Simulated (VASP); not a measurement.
**TePt under changes of volume**

One of the cells (23.104 Å³/atom); the others are scaled copies at fixed shape and fractional positions:

```
CELL_PARAMETERS angstrom
1.99469 1.15163 6.70515
-1.99469 1.15163 6.70515
0.00000 -2.30327 6.70515
ATOMIC_POSITIONS crystal
Pt 0.12967 0.12967 0.12967
Pt 0.87033 0.87033 0.87033
Te 0.40200 0.40200 0.40200
Te 0.59800 0.59800 0.59800
```

* Program: VASP 6.6.1
* Functional: PBE
* Potentials or basis: VASP PAW PBE potentials, release 64 (Pt, Te)
* Cutoff: 520 eV
* k mesh: 8 × 8 × 8
* Occupations: fermi-dirac, width 0.05 eV
* Spin: no spin polarisation

```tsv
volume (Å³/atom)	energy over the lowest point (meV/atom)	pressure (GPa)	largest force (eV/Å)
21.292	?	?	?
21.745	55.75	10.9	0.908
22.198	29.54	7.6	0.619
23.104	2.60	2.1	0.117
23.557	0.00	-0.2	0.099
24.010	3.57	-2.3	0.299
```

Question: What does the run at 21.292 Å³/atom give?

Answer: Energy over the lowest point 91.90 meV/atom; pressure 14.7 GPa; largest force 1.223 eV/Å.

Worked out: A Birch-Murnaghan fit of order 3 (a polynomial in V^(-2/3)) to the other rows has its minimum at 23.51 Å³/atom with B0 = V·E''(V) = 114 GPa and B' = 5.2 at fixed shape and positions, which overstates the stiffness. It gives 91.91 meV/atom at 21.292 Å³/atom, against the run's 91.90, and -dE/dV = 14.7 GPa, against 14.7.

Energies are extrapolated to zero smearing.

Caveats: forces of over 1 eV/Å show positions far from the minimum, so gaps and moduli don't describe the material at rest (some runs).

Run times: 6 timed runs behind this (PBE equation of state; inputs of 4 atoms) took 4.4 to 6.5 min of wall time each (median 5.4 min), on one MPI rank of Intel Xeon 6975P-C (Granite Rapids). Launch command: `mpirun -np 1 vasp_std > vasp.out`. The hosts were shared, so the times are rough.
